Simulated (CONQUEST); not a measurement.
**ZrC under changes of volume**

One of the cells (13.493 Å³/atom); the others are scaled copies at fixed shape and fractional positions:

```
Zr C
1.0
     3.36677    0.00000    0.00000
     0.00000    3.36677    0.00000
     0.00000    0.00000    4.76133
Zr C
2 2
Direct
  0.00000 0.00000 0.50000
  0.50000 0.50000 0.00000
  0.00000 0.00000 0.00000
  0.50000 0.50000 0.50000
```

```yaml
Program: CONQUEST 1.3
Functional: PBEsol
Potentials_or_basis: PseudoDojo NC PBEsol, DZP, grid of 32 × 32 × 48 points
k_mesh: 8 × 8 × 6
Occupations: fermi-dirac, width 0.05 eV
Spin: no spin polarisation
```

```tsv
volume (Å³/atom)	energy over the lowest point (meV/atom)	pressure (GPa)
12.434	8.37	7.9
12.699	0.00	2.2
13.228	?	?
13.493	23.63	-11.1
13.757	44.52	-14.2
14.022	70.54	-17.6
```

Question: What does the run at 13.228 Å³/atom give?

Answer: Energy over the lowest point 8.55 meV/atom; pressure -7.1 GPa.

Worked out: A Birch-Murnaghan fit of order 3 (a polynomial in V^(-2/3)) to the other rows has its minimum at 12.81 Å³/atom with B0 = V·E''(V) = 244 GPa and B' = 5.5. It gives 8.66 meV/atom at 13.228 Å³/atom, against the run's 8.55, and -dE/dV = -7.1 GPa, against -7.1.

Energies are extrapolated to zero smearing.

Caveats: the basis of atomic orbitals isn't converged, which shifts pressures, moduli and gaps; the run breaks the cell's symmetry a little.

Time and hardware: 6 timed runs behind this (PBEsol equation of state) took 2.3 to 3 min of wall time each (median 2.9 min), on one thread of Intel Xeon Platinum 8488C (Sapphire Rapids). Launch command: `OMP_NUM_THREADS=1 Conquest`. The hosts were shared with other jobs.
